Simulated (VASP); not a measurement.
TaSe2 under changes of volume

One of the cells (23.939 Å³/atom); the others are scaled copies at fixed shape and fractional positions:

```
CELL_PARAMETERS angstrom
3.53309 0.00000 0.00000
-1.76655 3.05975 0.00000
0.00000 0.00000 6.64331
ATOMIC_POSITIONS crystal
Ta 0.00000 0.00000 0.00000
Se 0.33333 0.66667 0.24661
Se 0.66667 0.33333 0.75339
```

The cell is a database's computed one.

- Program: VASP 6.6.1
- Functional: PBE
- Potentials or basis: VASP PAW PBE potentials, release 64 (Ta_pv, Se)
- Cutoff: 520 eV
- k mesh: 9 × 9 × 4
- Occupations: fermi-dirac, width 0.05 eV
- Spin: no spin polarisation

| volume (Å³/atom) | energy over the lowest point (meV/atom) | pressure (GPa) | largest force (eV/Å) |
| --- | --- | --- | --- |
| 22.061 | 44.74 | 8.8 | 1.332 |
| 22.531 | 22.90 | 6.1 | 0.973 |
| 23.000 | ? | ? | ? |
| 23.939 | 0.00 | -0.6 | 0.047 |
| 24.408 | 4.34 | -2.4 | 0.217 |
| 24.878 | 13.72 | -4.0 | 0.463 |

Task: What does the run at 23.000 Å³/atom give?

Result: Energy over the lowest point 8.64 meV/atom; pressure 3.7 GPa; largest force 0.640 eV/Å.

Worked out: A Birch-Murnaghan fit of order 3 (a polynomial in V^(-2/3)) to the other rows has its minimum at 23.80 Å³/atom with B0 = V·E''(V) = 99 GPa and B' = 4.1 at fixed shape and positions, which overstates the stiffness. It gives 8.67 meV/atom at 23.000 Å³/atom, against the run's 8.64, and -dE/dV = 3.7 GPa, against 3.7.

Energies are extrapolated to zero smearing.

Caveats: this functional lacks dispersion, which binds the layers, so the pressure and a relaxed spacing across them are unreliable; forces of over 1 eV/Å show positions far from the minimum, so gaps and moduli don't describe the material at rest (some runs).

Time and hardware: 6 timed runs behind this (PBE equation of state; inputs of 3 atoms) took 48 to 56 s of wall time each (median 51 s), on one MPI rank of Intel Xeon Platinum 8488C (Sapphire Rapids). Launch command: `mpirun -np 1 vasp_std > vasp.out`. The hosts were shared, so the times are rough.
